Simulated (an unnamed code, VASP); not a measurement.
CdO (Monteponite): VASP beside the unnamed code

```
Cd O
1.0
     0.00000    2.34950    2.34950
     2.34950    0.00000    2.34950
     2.34950    2.34950    0.00000
Cd O
1 1
Direct
  0.00000 0.00000 0.00000
  0.50000 0.50000 0.50000
```

Alike in both runs: task single point; functional PBE; k mesh 10 × 10 × 10; occupations gaussian, width 0.028 eV; no spin polarisation.

```csv
,VASP,unnamed code
version,VASP 6.6.1,unnamed code
potentials or method,"VASP PAW PBE potentials, release 64 (Cd, O)",unnamed-code PAW
plane-wave cutoff (eV),520,420
valence electrons in the cell,18,26
```

VASP gave:

| Property | Result |
| --- | --- |
| gap on the k mesh at the Fermi level (eV) | none |
| pressure (GPa) | 7.6 |

Task: Estimate the unnamed code's values.

Result: gap on the k mesh at the Fermi level (eV): none; pressure (GPa): 6.1.

A gap of «none» marks a metal or a gap that the smearing closes. The two sets of potentials don't hold the same shells in valence.

Caveats: this crystal is a semiconductor, whose small gap the functional closes, so the metal is an error of the method; the pressure holds a Pulay correction of +0.5 GPa for the finite cutoff (unnamed code).

Time and hardware:

|  | VASP | unnamed code |
| --- | --- | --- |
| wall time | not given | 0.76 s |
| run on | 1 core | 2 threads |
| processor | Intel Xeon 6975P-C (Granite Rapids) | Arm Neoverse V1 |
| launch command | `mpirun -np 1 vasp_std > vasp.out` | `dft run input.yaml --threads 2 --pin off --max-ram 5632MiB --backend cpu --events-out ev --progress --plain --runs-dir out` |

Each time is that of a single run on a shared host, so it is rough. A run may also have computed things that aren't shown. The unnamed code was a development build.
